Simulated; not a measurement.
## YOF: the gap under strain

YOF, P4/nmm, a = 3.811 Å, c = 5.421 Å. The structure is a Materials Project entry; whether it is the stable form wasn't checked. The program: PBEsol, PAW, 420 eV, Γ-centred 6×6×4 mesh on 6 atoms, Gaussian smearing 0.02 eV; no spin polarisation. Series: strain along c alone, the other axes held, atoms relaxed; x is the strain in per cent. The gap is sought over the whole zone.

```tsv
x (%)	gap y (eV)
-3.0	5.073
-2.0	5.064
-1.0	?
0.0	5.029
1.0	5.002
2.0	4.967
3.0	4.926
```

Question: Fit y = E0 + c1 x + c2 x² to the other rows, give the deformation potential for this strain, and predict the missing gap.

Answer: Least squares on the rows shown. y = 5.0291 − 0.024400 x − 0.0033048 x². The deformation potential is 100 c1 = -2.44 eV per unit strain. At x = -1.0 the fit asked for gives 5.050 eV. The run gave 5.050 eV, the same to the digits shown.

Semilocal functionals give gaps under the measured ones; changes of the gap mostly carry over better.

Timing: 14 of the runs behind this (inputs of 6 atoms) needed 5.8 to 17 s of wall time each (median 14 s), on one thread of Intel Xeon at 2.7 GHz. The hosts were shared, so the times are rough. The program was a development build.
